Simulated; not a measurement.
Space group Pm-3m (No. 221). a = 3.209 Å, b = 3.209 Å, c = 3.209 Å, α = 90.00°, β = 90.00°, γ = 90.00°
```
atom site symmetry x y z
  Hf    1a m-3m  0.0000  0.0000  0.0000
  Ru    1b m-3m  0.5000  0.5000  0.5000
```

Equation of state of this HfRu structure (not necessarily the ground state), with shape and atoms relaxed at each volume where symmetry leaves them free. It has no gap at any of these volumes. Level of theory: DFT PBEsol, scalar-relativistic, plane waves, PAW.

Settings: cutoff 420 eV, Γ-centred mesh 14×14×14 on the computed 2-atom cell, Gaussian smearing of 0.10 eV; no spin polarisation.

```tsv
V (Å³/atom)	E − E(largest V) (meV/atom)	P (GPa)
15.528	8.23	14.93
16.023	-25.09	6.87
16.519	-35.43	0.00
17.015	-26.14	-5.88
17.510	0.00	-10.94
```

**Question.** Fit a third-order Birch–Murnaghan equation to E(V).

**Answer.** V0 = 16.52 Å³/atom, B0 = 211 GPa, B0' = 4.2.

Spin-orbit coupling is left out, which matters for the bands of heavy elements.

Wall-clock times with 2 atoms in the input, where recorded: PBEsol single point (7 runs), 4 to 6.8 s each; PBEsol cell relaxation, 29 s. They ran on one thread of Arm Neoverse V2. Each time covers all that its run computed. The hosts were shared with other jobs. The program was a development build.
